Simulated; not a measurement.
**Al3Ni2: energy along a strain**

Al3Ni2, P-3m1, a = 4.043 Å, c = 4.905 Å. The program: PBE, PAW, 420 eV, Γ-centred 15×15×10 mesh on 5 atoms, Gaussian smearing 0.15 eV; no spin polarisation. Cell vectors (Å): 4.043 0.000 0.000; -2.021 3.501 0.000; 0.000 0.000 4.905. The cell is strained by x per cent times the pattern (1 1 0 0 0 0) in the order xx yy zz yz xz xy (engineering shears), with fractional coordinates held. y is the free energy over the start, V0 = 13.886 Å³/atom. Points with a strain past 8.5 % were computed too (3) and aren't used here.

```tsv
x (%)	y (meV/atom)
-7.50	?
-5.00	80.71
-2.50	18.76
0.00	0.00
2.50	16.22
5.00	61.06
7.50	128.96
```

Fit y = c2 x² + c3 x³ to the other rows, get the stiffness along the pattern, and predict the missing energy.

Least squares on the rows shown. y = 2.8463 x² − 0.074549 x³. The clamped-ion stiffness p·C·p = 2 × 28.46 eV × 160.2 / 13.886 Å³ = 657 GPa. At x = -7.50 the fit asked for gives 191.55 meV/atom. The run gave 195.76 meV/atom, so the fit is 4.21 meV/atom too low, 2.2 % of the span of the series, against an rms of 0.44 meV/atom on the fitted rows. The row lies outside the fitted range. With a term in x⁴ added, a fit to the same known rows predicts 195.39 meV/atom, so most of the miss is curvature that the known rows already hold.

Compressing the basal plane costs more than stretching it by the same amount: 80.71 against 61.06 meV/atom at 5 %, with the same ordering at 2.50 %. This is the usual anharmonicity of metallic and covalent cohesion. Shorter Ni–Al and Al–Al contacts raise the Pauli repulsion and the kinetic energy of the electrons steeply, whereas stretching gradually weakens the Ni d–Al sp bonding. The negative cubic coefficient expresses this asymmetry.

The part of the energy that is even in strain also grows slightly faster than quadratically. A cubic fit therefore falls short at strong compression, and its quadratic coefficient absorbs some of the quartic curvature, so 657 GPa is probably a slight overestimate of the zero-strain value. Al3Ni2 is a B2-derived structure with ordered vacancies on the Ni sublattice, and its free axial coordinates can respond to basal strain; letting them relax can only lower this stiffness. Because the strain is equibiaxial, the curve fixes only the sum of C11 and C12, and says nothing about resistance to basal shear.

Time and hardware: 10 of the runs behind this (PBE single point; inputs of 5 atoms) took 20 to 32 s of wall time each (median 24 s), on one thread (processor not recorded). The program was a development build.
